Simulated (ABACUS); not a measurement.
## Cr: equation of state with PBE

Crystal: Cr.

```xyz
1
Lattice="-1.4844 1.4844 1.4844 1.4844 -1.4844 1.4844 1.4844 1.4844 -1.4844" Properties=species:S:1:pos:R:3 pbc="T T T"
Cr    0.0000    0.0000    0.0000
```

```
Program                                       : ABACUS 3.10.1
Task                                          : equation of state
Functional                                    : PBE
Potentials or basis                           : PseudoDojo NC SR 0.4.1 PBE standard
Cutoff                                        : 1293 eV
Density cutoff                                : 5170 eV
Basis                                         : plane waves
k mesh                                        : 12 × 12 × 12
Occupations                                   : fermi-dirac, width 0.05 eV
Spin                                          : collinear spin, ferromagnetic start
Starting moments                              : [3.0] μB
Radial cutoff of the potentials (pseudo_rcut) : 10 bohr
SCF threshold on the density                  : 1e-08
Max SCF steps                                 : 100
Eigensolver                                   : dav
Mixing                                        : broyden
Mixing share                                  : 0.4
Symmetry key                                  : 1
```

The equilibrium volume is 11.55 Å³/atom (rough: see the caveat). The bulk modulus is 262 GPa (rough).

Energy against volume, from the lowest point:
```tsv
volume (Å³/atom)	energy (meV/atom)
12.299	0.00
12.561	26.55
12.823	59.16
13.084	97.14
13.346	139.84
13.608	186.74
13.870	237.33
```

All runs of the series together: 52 s on 4 threads of Intel(R) Xeon(R) 6975P-C (Granite Rapids), on a shared host.

Caveat: the minimum lies near or beyond the end of the volumes run.
